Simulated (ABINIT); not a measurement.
Runs of ABINIT 10.8.3 (patched build) on HgS. It takes space group F-43m (No. 216, cubic). The conventional cell has a = 5.852 Å, b = 5.852 Å, c = 5.852 Å, α = 90.00°, β = 90.00°, γ = 90.00°. Hg (site symmetry -43m) is surrounded by 4 S at 2.53 Å. Around S (site symmetry -43m) lie 4 Hg at 2.53 Å. Measurements of this composition are mostly on another form, of space group No. 152.

| task | level | potentials or basis | spin | cell | k mesh | cutoff (eV) | fine-grid cutoff | cell freedom (optcell) | optimiser (ionmov) | cutoff smearing ecutsm (Ha) | force stop (Ha/bohr) | gap on the mesh (eV) | pressure (GPa) | relaxed volume (Å³/atom) |
| --- | --- | --- | --- | --- | --- | --- | --- | --- | --- | --- | --- | --- | --- | --- |
| single point | LDA | JTH PAW LDA v2.0 | off | cell relaxed | 6 × 6 × 6 | 544 | 1088.46 eV | - | - | - | - | none | (c) | - |
| single point | LDA | PseudoDojo NC SR LDA v0.4.1 standard | off | as given | 6 × 6 × 6 | 707 | - | - | - | - | - | none | - | - |
| relaxation of cell and atoms | PBEsol | PseudoDojo NC SR PBEsol v0.4.1 standard | off | relaxed | 6 × 6 × 6 | 898 | - | 2 | 2 | 0.5 | 2e-05 | none | 0.0 | 25.35 |
| relaxation of cell and atoms | LDA | JTH PAW LDA v2.0 | off | relaxed | 6 × 6 × 6 | 544 | 1088.46 eV | 2 | 2 | 0.5 | 2e-05 | none | 0.0 | 24.65 |
| single point | LDA | PseudoDojo NC SR LDA v0.4.1 standard | off | cell relaxed | 6 × 6 × 6 | 707 | - | - | - | - | - | none | - | - |
| relaxation of cell and atoms | LDA | PseudoDojo NC SR LDA v0.4.1 standard | off | relaxed | 6 × 6 × 6 | 816 | - | 2 | 2 | 0.5 | 2e-05 | none | 0.0 | 24.53 |
| single point | PBEsol | JTH PAW PBE v2.0 | off | as given | 6 × 6 × 6 | 435 | 870.764 eV | - | - | - | - | none | 1.1 | - |
| single point | PBE | PseudoDojo NC SR PBE v0.4.1 standard | off | as given | 6 × 6 × 6 | 789 | - | - | - | - | - | none | - | - |
| single point | PBE | PseudoDojo NC FR PBE v0.4 standard | SOC, no magnetisation | as given | 6 × 6 × 6 | 789 | - | - | - | - | - | 0.11 | (a) | - |
| optical spectrum | PBE | PseudoDojo NC SR PBE v0.5 stringent | off | as given | 6 × 6 × 6, with 4 shifts | 1034 | - | - | - | - | - | - | (b) | - |

Alike in all rows: smearing fermi-dirac 0.05 eV.

Question: Fill in the values left out.

Answer: (a) 3.2; (b) 3.9; (c) -0.1.

Caveats: the PAW data sets were made with another functional, which shifts forces and pressure a little (some runs); the cutoff is short for stress, so the pressure is rough (some runs); the intraband (Drude) term is left out (some runs); spectra need much finer meshes, so this one isn't converged (some runs); independent-particle spectra lack excitons (some runs).

A k mesh can miss the band edges, and rows without SOC leave out spin-orbit coupling on Hg.

A gap of «none» marks a metal or a gap under the smearing width.

The runs don't all hold the same shells in valence.

Run times: 10 timed runs behind this (inputs of 2 atoms) needed 18 s to 4.1 min of wall time each (median 63 s), on one thread of various Arm Neoverse and Intel Xeon processors. Of these: LDA single point (3 runs), 18 to 19 s each; PBE single point, 20 s; PBEsol single point, 25 s; LDA cell relaxation (2 runs), 1.7 to 2 min each; PBEsol cell relaxation, 2.5 min; PBE single point with spin-orbit coupling, 4.1 min. Launch command of the longest: `abinit run.abi > log 2>&1`. This isn't a like-for-like benchmark. The hosts were shared, so the times are rough.
